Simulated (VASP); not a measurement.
MoPd under changes of volume

One of the cells (14.741 Å³/atom); the others are scaled copies at fixed shape and fractional positions:

```xyz
2
Lattice="2.7458 0.0000 0.0000 -1.3729 2.3780 0.0000 0.0000 0.0000 4.5151" Properties=species:S:1:pos:R:3 pbc="T T T"
Pd    0.0000    1.5853    0.0000
Mo    1.3729    0.7927    2.2575
```

The cell comes from a database or a generator and needn't be the stable form of this composition.

- Program: VASP 6.6.1
- Functional: PBEsol
- Potentials or basis: VASP PAW PBE potentials, release 64 (Pd, Mo_sv)
- Cutoff: 520 eV
- k mesh: 10 × 10 × 6
- Occupations: fermi-dirac, width 0.05 eV
- Spin: no spin polarisation

```tsv
volume (Å³/atom)	energy over the lowest point (meV/atom)	pressure (GPa)
14.151	20.72	11.5
14.446	?	?
14.741	0.00	0.1
15.035	4.30	-4.7
15.330	16.97	-8.9
```

Q: What does the run at 14.446 Å³/atom give?

A: Energy over the lowest point 5.09 meV/atom; pressure 5.5 GPa.

Worked out: A Birch-Murnaghan fit of order 2 (a polynomial in V^(-2/3)) to the other rows has its minimum at 14.75 Å³/atom with B0 = V·E''(V) = 254 GPa at fixed shape and positions, which overstates the stiffness. It gives 5.18 meV/atom at 14.446 Å³/atom, against the run's 5.09, and -dE/dV = 5.5 GPa, against 5.5.

Energies are extrapolated to zero smearing.

Caveats: the PAW data sets were made with another functional, which shifts forces and pressure a little.

Run times: 5 timed runs behind this (PBEsol equation of state; inputs of 2 atoms) took 16 to 28 s of wall time each (median 24 s), on one MPI rank of Intel Xeon Platinum 8559C (Emerald Rapids). Launch command: `mpirun -np 1 vasp_std > vasp.out`. The hosts were shared with other jobs.
